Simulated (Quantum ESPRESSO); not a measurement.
MnAu:

```xyz
2
Lattice="3.1887 0.0000 0.0000 0.0000 3.1887 0.0000 0.0000 0.0000 3.3099" Properties=species:S:1:pos:R:3 pbc="T T T"
Au    0.0000    0.0000    0.0000
Mn    1.5944    1.5944    1.6549
```

The cell comes from a database or a generator and needn't be the stable form of this composition.

Base run:

- Program: Quantum ESPRESSO 7.5
- Functional: PBEsol
- Potentials or basis: GBRV 1.5 PBEsol
- Cutoff: 612 eV
- Density cutoff: 4898 eV
- k mesh: 8 × 8 × 8
- Occupations: fermi-dirac, width 0.05 eV
- Spin: collinear spin, ferromagnetic start
- Starting moments: [0.0, 4.0] μB
- Hubbard terms: Au d U = 2 eV, Mn d U = 2 eV

Its results: band gap on the k mesh none (metal or under the smearing width); pressure -1.4 GPa; net moment 4.46 μB per cell; site moments Au +0.05; Mn +4.28 μB.

Question: The run is repeated on the same cell with these changes: hubbard terms from Au d U = 2 eV, Mn d U = 2 eV to Au d U = 4 eV, Mn d U = 4 eV. What comes out?

Answer: Band gap on the k mesh none (metal or under the smearing width); pressure 4.5 GPa; net moment 4.68 μB per cell; site moments Au +0.04; Mn +4.48 μB.

Caveats: the U is typed as a test and isn't derived for this compound.

Time and hardware: of two timed runs behind this (PBEsol+U single point; inputs of 2 atoms), the shorter needed 34 s of wall time and the longer 36 s, on 2 MPI ranks of Arm Neoverse V2. Launch command: `OMP_NUM_THREADS=1 mpirun -n 2 pw.x -nk 2 -in pw.in > pw.out`. The hosts were shared with other jobs, which can slow a run.
